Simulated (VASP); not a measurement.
# Cu₃N: G0W0 on PBE, by tags set and frequency points

Cu₃N, Pm-3m (no. 221), 4 atoms in the cell. PBE, GW; PAW potentials Cu_GW, N_GW (PBE set).

| Tags set | Frequency points | Quasiparticle gap on the mesh (eV) | Gap of the starting point on the mesh (eV) | Quasiparticle gap at the zone centre (eV) | Starting gap at the zone centre (eV) | Correction of the gap between the band edges on the mesh (eV) |
|---|---|---|---|---|---|---|
| NOMEGA = 48, OMEGAMAX left out | 48 | 2.58 | 1.61 | 3.83 | 2.79 | 0.97 |
| NOMEGA = 48, OMEGAMAX = 30 | 48 | 2.66 | 1.61 | 3.92 | 2.79 | 1.05 |
| NOMEGA = 96, OMEGAMAX left out | 96 | 2.57 | 1.61 | 3.81 | 2.79 | 0.96 |
| NOMEGA = 96, OMEGAMAX = 30 | 96 | 2.58 | 1.61 | 3.82 | 2.79 | 0.97 |
| NOMEGA = 96, OMEGAMAX = 20 | 96 | 2.57 | 1.61 | 3.81 | 2.79 | 0.96 |
| NOMEGA = 96, OMEGAMAX = 60 | 96 | 2.65 | 1.61 | 3.92 | 2.79 | 1.04 |
| NOMEGA = 200, OMEGAMAX left out | 200 | 2.56 | 1.61 | 3.80 | 2.79 | 0.95 |
| NOMEGA = 200, OMEGAMAX = 30 | 200 | 2.56 | 1.61 | 3.81 | 2.79 | 0.95 |

Limits: the gaps are those between levels on the mesh, so a band edge that lies off it isn't seen; an odd mesh misses the points of the zone boundary, where band edges often lie.

## Input of the first row

INCAR.step1:
```
SYSTEM = Cu3N
PREC = Accurate ; ENCUT = 500
ISMEAR = 0 ; SIGMA = 0.05
LASPH = .True. ; LREAL = .False.
GGA = PE ; ALGO = Normal
EDIFF = 1E-8 ; NELM = 150
LWAVE = .True. ; LCHARG = .False.
KPAR = 4
```

INCAR.step2, as INCAR.step1 but for:
```
- ALGO = Normal
- NELM = 150
+ ALGO = Exact
+ NELM = 1
+ ISTART = 1
+ NBANDS = 204
+ LOPTICS = .True.
```

INCAR.step3:
```
SYSTEM = Cu3N
PREC = Accurate ; ENCUT = 500
ISMEAR = 0 ; SIGMA = 0.05
LASPH = .True. ; LREAL = .False.
GGA = PE ; ALGO = EVGW0
NBANDS = 204 ; NBANDSGW = 23
ENCUTGW = 130 ; NOMEGA = 48
PRECFOCK = Fast ; ISTART = 1
LWAVE = .False. ; LCHARG = .False.
NELMGW = 1 ; KPAR = 4
```

KPOINTS:
```
k-points
0
Gamma
  3 3 3
```

POSCAR:
```
Cu3N
1.0
    3.8070000000      0.0000000000      0.0000000000
    0.0000000000      3.8070000000      0.0000000000
    0.0000000000      0.0000000000      3.8070000000
Cu N
3 1
Direct
    0.0000000000      0.0000000000      0.5000000000
    0.0000000000      0.5000000000      0.0000000000
    0.5000000000      0.0000000000      0.0000000000
    0.0000000000      0.0000000000      0.0000000000
```

Commands (each step's output is kept before the next begins):
```
cat potpaw_PBE.64/Cu_GW/POTCAR potpaw_PBE.64/N_GW/POTCAR > POTCAR
cp INCAR.step1 INCAR
mpirun -np 4 vasp_std > vasp.out
cp INCAR.step2 INCAR
mpirun -np 4 vasp_std > vasp.out
cp INCAR.step3 INCAR
mpirun -np 4 vasp_std > vasp.out
```

Changes of the last row against the first:
```
(step 3)
- NOMEGA = 48
+ NOMEGA = 200
+ OMEGAMAX = 30
```

VASP 6.6.1 took 40 s on 4 cores (Intel Xeon Platinum 8488C (Sapphire Rapids)), a shared host.
